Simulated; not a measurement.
# TiPd under changes of volume

One of the cells (15.313 Å³/atom); the others are scaled copies at fixed shape and fractional positions:

```
Pd Ti
1.0
     2.81471    0.00000    0.00000
     0.00000    2.81471    0.00000
     0.00000    0.00000    3.86576
Pd Ti
1 1
Direct
  0.50000 0.50000 0.50000
  0.00000 0.00000 0.00000
```

The cell comes from a database or a generator and needn't be the stable form of this composition.

| Quantity | Value |
| --- | --- |
| Program | unnamed code |
| Functional | LDA |
| Potentials or basis | built-in PAW |
| Cutoff | 420 eV (not typed: the program's choice for these potentials) |
| k mesh | 9 × 9 × 7 |
| Occupations | fermi-dirac, width 0.05 eV |
| Spin | no spin polarisation |

```tsv
volume (Å³/atom)	energy over the lowest point (meV/atom)	pressure (GPa)
14.395	0.00	1.6
14.701	1.05	-2.4
15.007	?	?
15.313	23.80	-9.1
15.620	44.02	-11.9
15.926	69.27	-14.4
16.232	98.98	-16.6
```

What does the run at 15.007 Å³/atom give?

Energy over the lowest point 9.24 meV/atom; pressure -5.9 GPa.

Worked out: A Birch-Murnaghan fit of order 3 (a polynomial in V^(-2/3)) to the other rows has its minimum at 14.50 Å³/atom with B0 = V·E''(V) = 190 GPa and B' = 4.5 at fixed shape and positions, which overstates the stiffness. It gives 9.25 meV/atom at 15.007 Å³/atom, against the run's 9.24, and -dE/dV = -6.0 GPa, against -5.9.

Energies are extrapolated to zero smearing.

Caveats: the PAW data sets come from PBE, with cores solved anew for the run's functional, which leaves a small shift of forces and pressure.

Run times: 7 timed runs behind this (LDA single point; inputs of 2 atoms) took 1.7 to 2.9 s of wall time each (median 1.9 s), on one thread of Intel Xeon at 2.3 GHz. Launch command: `dft run input.yaml --threads 1 --pin off --max-ram 3584MiB --backend cpu --events-out ev --progress --plain --runs-dir out`. The hosts were shared, and the program was a development build.
